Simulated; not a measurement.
The system is CsH.

```
Cs H
1.0
     0.00000    3.18800    3.18800
     3.18800    0.00000    3.18800
     3.18800    3.18800    0.00000
Cs H
1 1
Direct
  0.00000 0.00000 0.00000
  0.50000 0.50000 0.50000
```

```yaml
Program: an electronic-structure code
Task: relaxation of cell and atoms
Functional: PBE
Dispersion: D4
Potentials_or_basis: built-in PAW
Cutoff: "420 eV (not typed: the program's choice for these potentials)"
k_mesh: 7 × 7 × 7
Occupations: fermi-dirac, width 0.05 eV
Spin: no spin polarisation
```

At the start: volume 32.40 Å³/atom.

Problem. How do energy, volume and symmetry change on relaxing?

Solution. It ends after 4 steps and the volume is 30.68 Å³/atom (-5.3 %); space group Fm-3m (No. 225, to 0.05 Å).

The path:
```
step  energy change (eV)  largest force (eV/Å)  volume (Å³)
   1              0.0000                0.0000        64.80
   2             -0.0037                0.0000        63.32
   3             -0.0056                0.0000        61.35
   4             -0.0051                0.0000        61.35
```

Final structure:
```xyz
2
Lattice="0.0000 3.1304 3.1304 3.1304 0.0000 3.1304 3.1304 3.1304 0.0000" Properties=species:S:1:pos:R:3 pbc="T T T"
Cs    0.0000    0.0000    0.0000
H     3.1304    3.1304    3.1304
```

Caveat: the plane-wave basis is chosen anew once the cell has moved, so the energies of steps on either side of that aren't comparable.

The PBE+D4 cell relaxation behind this (2 atoms in its input) needed 1.8 s of wall time on 2 threads of Intel Xeon Platinum 8488C (Sapphire Rapids), with a peak memory of 0.4 GiB. The command was `dft run input.yaml --threads 2 --pin off --max-ram 5632MiB --backend cpu --events-out ev --progress --plain --runs-dir out`. The host was shared with other jobs. The program was a development build.
